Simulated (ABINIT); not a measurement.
LiPd:

```
Pd Li
1.0
     2.76730    0.00000    0.00000
    -1.38365    2.39655    0.00000
     0.00000    0.00000    4.13060
Pd Li
1 1
Direct
  0.33333 0.66667 0.50000
  0.00000 0.00000 0.00000
```

| Quantity | Value |
| --- | --- |
| Program | ABINIT 10.8.3 (patched build) |
| Task | single point |
| Functional | PBE |
| Potentials or basis | JTH PAW PBE v2.0 |
| Cutoff | 599 eV |
| k mesh | 11 × 11 × 7 |
| Occupations | fermi-dirac, width 0.05 eV |
| Spin | no spin polarisation |

On this cell: pressure 2.4 GPa; largest force under 0.003 eV/Å; band gap on the k mesh none (metal or under the smearing width).

The same run follows on a disturbed copy (atoms moved at random, drawn with an rms of 0.05 Å):

```xyz
2
Lattice="2.7673 0.0000 0.0000 -1.3837 2.3966 0.0000 0.0000 0.0000 4.1306" Properties=species:S:1:pos:R:3 pbc="T T T"
Pd   -0.0531    1.5993    2.0246
Li    0.0190   -0.0150    0.0491
```

Task: What does the disturbed cell give?

Result: The energy (extrapolated to zero smearing) moves by +9.7 meV/atom; pressure 2.7 GPa; largest force 0.381 eV/Å; band gap on the k mesh none (metal or under the smearing width).

Forces in eV/Å, atoms in the order of the input:
```
Pd   0.072 -0.021  0.373
Li  -0.072  0.021 -0.373
```

Stress tensor (GPa, compression positive):
```
 3.16 -0.67  0.19
-0.67  2.84 -0.06
 0.19 -0.06  2.13
```

Time and hardware: of two timed runs behind this (PBE single point; inputs of 2 atoms), the shorter took 46 s of wall time and the longer 4.2 min, on one thread of Arm Neoverse V2. Launch command: `abinit run.abi > log 2>&1`. The hosts were shared with other jobs, which can slow a run.
